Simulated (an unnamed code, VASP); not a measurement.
RbCl: VASP beside the unnamed code

```
Rb Cl
1.0
     3.88674    0.00000    0.00000
     0.00000    3.88674    0.00000
     0.00000    0.00000    3.88674
Rb Cl
1 1
Cartesian
  0.0000 0.0000 0.0000
  1.9434 1.9434 1.9434
```

Alike in both runs: functional PBEsol; k mesh 6 × 6 × 6; no spin polarisation.

The unnamed code relaxed the structure, and its values are those at the end. VASP's run is a single point on that final structure, the one shown.

|  | VASP | unnamed code |
| --- | --- | --- |
| version | VASP 6.6.1 | unnamed code |
| potentials or method | VASP PAW PBE potentials, release 64 (Rb_sv, Cl) | scalar-relativistic, plane waves, PAW |
| plane-wave cutoff (eV) | 520 | 420 |
| occupations | gaussian, width 0.01 eV | fixed |
| valence electrons in the cell | 16 | 16 |

```tsv
	VASP	unnamed code	unnamed code less VASP
gap on the k mesh at the Fermi level (eV)	4.94	4.94	+0.003
least direct gap on the mesh (eV)	5.03	5.03	+0.001
pressure (GPa)	0.0	0.0	-0.04
```

Caveats: the PAW data sets were made with another functional, which shifts forces and pressure a little (VASP). A k mesh can miss the band edges.
